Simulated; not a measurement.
## Trial inputs on SrP$_{2}$Rh$_{2}$

All trials start from this input:

```yaml
crystal:
  lattice:
    - [-1.9614626512, 1.9614626512, 5.9976220389]
    - [1.9614626512, -1.9614626512, 5.9976220389]
    - [1.9614626512, 1.9614626512, -5.9976220389]
  atoms:
    - { symbol: Sr, position: [0.0, 0.0, 0.0] }
    - { symbol: P, position: [0.64243323, 0.64243323, 0.0] }
    - { symbol: P, position: [0.35756677, 0.35756677, 0.0] }
    - { symbol: Rh, position: [0.25, 0.75, 0.5] }
    - { symbol: Rh, position: [0.75, 0.25, 0.5] }
basis:
  ecutwfc: 420
kpoints:
  mp_grid: { grid: [6, 6, 6] }
hamiltonian:
  xc: pbe
scf:
  occupations: { method: gaussian, width: 0.1 }
output:
  forces: true
  stress: true
  eigenvalues: true
```

Command:

```bash
dft run input.yaml --threads 1 --pin off --max-ram 1331MiB --backend cpu --events-out ev --progress --plain --runs-dir out
```

The run converges in 9 SCF iterations on 30 irreducible k-points: pressure 2.10 GPa, largest force 0.324 eV/Å, no gap.

Settings here are deliberately varied, not converged. Each trial's input is given as a difference from the reference's; energies are extrapolated to zero smearing where there is one, and pressure is positive in compression.

Trial 1:

```diff
 crystal:
   lattice:
-    - [-1.9614626512, 1.9614626512, 5.9976220389]
-    - [1.9614626512, -1.9614626512, 5.9976220389]
-    - [1.9614626512, 1.9614626512, -5.9976220389]
+    - [-2.0369766495, 2.0369766495, 6.2285234124]
+    - [2.0369766495, -2.0369766495, 6.2285234124]
+    - [2.0369766495, 2.0369766495, -6.2285234124]
 basis:
-  ecutwfc: 420
+  ecutwfc: "20 Ry"
 kpoints:
-  mp_grid: { grid: [6, 6, 6] }
+  mp_grid: { grid: [2, 2, 2], shift: [0.25, 0.25, 0.25] }
 hamiltonian:
+  hubbard:
+    sites: [{ species: Rh, l: d, u: 4.0, j: 0.63 }]
+    projectors: ortho-atomic
 scf:
+  mixing: { algorithm: anderson, beta: 0.35, preconditioner: local_kerker }
+  initial_density: { chi_scale: 0, normalization: atom }
+  max_iter: 60
+efield:
+  axis: 0
+  amplitude: 0.1
```

The program refuses the input:

```text
Error: invalid value for `efield.axis`: must be in [1, 3]; got 0
```

Next try, with these keys changed back:

```diff
-efield:
-  axis: 0
-  amplitude: 0.1
```

The run converges in 11 SCF iterations on 2 irreducible k-points: pressure -7.68 GPa, largest force 0.328 eV/Å. It warns that the cutoff lies under the recommended one, 420 eV for these potentials. Under a U the state reached may not be the lowest.